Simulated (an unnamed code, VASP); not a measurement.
# One calculation of AgBr, two programs

```
Ag Br
1.0
     0.00000    2.87015    2.87015
     2.87015    0.00000    2.87015
     2.87015    2.87015    0.00000
Ag Br
1 1
Direct
  0.00000 0.00000 0.00000
  0.50000 0.50000 0.50000
```

Alike in both runs: task single point; functional PBE; k mesh 8 × 8 × 8; occupations gaussian, width 0.02 eV; no spin polarisation.

|  | VASP | unnamed code |
| --- | --- | --- |
| version | VASP 6.6.1 | unnamed code |
| potentials or method | VASP PAW PBE potentials, release 64 (Ag_GW, Br_GW) | unnamed-code PAW |
| plane-wave cutoff (eV) | 550 | 420 |
| valence electrons in the cell | 18 | 26 |

```csv
,VASP,unnamed code,unnamed code less VASP
gap on the k mesh at the Fermi level (eV),0.66,0.67,+0.011
least direct gap on the mesh (eV),2.60,2.61,+0.012
pressure (GPa),2.2,2.3,+0.13
```

The two sets of potentials don't hold the same shells in valence.

A k mesh can miss the band edges.

Run times:

|  | VASP | unnamed code |
| --- | --- | --- |
| wall time | not given | 0.71 s |
| run on | 1 core | 2 threads |
| processor | Intel Xeon Platinum 8488C (Sapphire Rapids) | AMD EPYC 7R43 (Zen 3) |
| launch command | `python run.py` | `dft run input.yaml --threads 2 --pin off --max-ram 5632MiB --backend cpu --events-out ev --progress --plain --runs-dir out` |

Each time is that of a single run on a shared host, so it is rough. A time includes anything else that the run computed. The unnamed code was a development build.
